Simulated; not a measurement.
# NbPd3 under changes of volume

One of the cells (14.902 Å³/atom); the others are scaled copies at fixed shape and fractional positions:

```
Pd Nb
1.0
    -1.93500    1.93500    3.98000
     1.93500   -1.93500    3.98000
     1.93500    1.93500   -3.98000
Pd Nb
3 1
Direct
  0.50000 0.50000 0.00000
  0.25000 0.75000 0.50000
  0.75000 0.25000 0.50000
  0.00000 0.00000 0.00000
```

- Program: an electronic-structure code
- Functional: LDA
- Potentials or basis: built-in PAW
- Cutoff: 420 eV (not typed: the program's choice for these potentials)
- k mesh: 10 × 10 × 10
- Occupations: fermi-dirac, width 0.05 eV
- Spin: no spin polarisation

```csv
volume (Å³/atom),energy over the lowest point (meV/atom),pressure (GPa)
14.008,?,?
14.306,5.49,5.7
14.604,0.00,0.3
14.902,3.92,-4.4
15.200,16.18,-8.6
15.498,35.82,-12.4
15.796,61.98,-15.6
```

What does the run at 14.008 Å³/atom give?

Energy over the lowest point 21.61 meV/atom; pressure 11.8 GPa.

Worked out: A Birch-Murnaghan fit of order 3 (a polynomial in V^(-2/3)) to the other rows has its minimum at 14.62 Å³/atom with B0 = V·E''(V) = 246 GPa and B' = 5.0 at fixed shape and positions, which overstates the stiffness. It gives 21.62 meV/atom at 14.008 Å³/atom, against the run's 21.61, and -dE/dV = 11.8 GPa, against 11.8.

Energies are extrapolated to zero smearing.

Caveats: the PAW data sets come from PBE, with cores solved anew for the run's functional, which leaves a small shift of forces and pressure.

Timing: 7 timed runs behind this (LDA single point; inputs of 4 atoms) needed 5.2 to 6.1 s of wall time each (median 5.8 s), on 2 threads of Arm Neoverse V1. Launch command: `dft run input.yaml --threads 2 --pin off --max-ram 5632MiB --backend cpu --events-out ev --progress --plain --runs-dir out`. The hosts were shared, so the times are rough. The program was a development build.
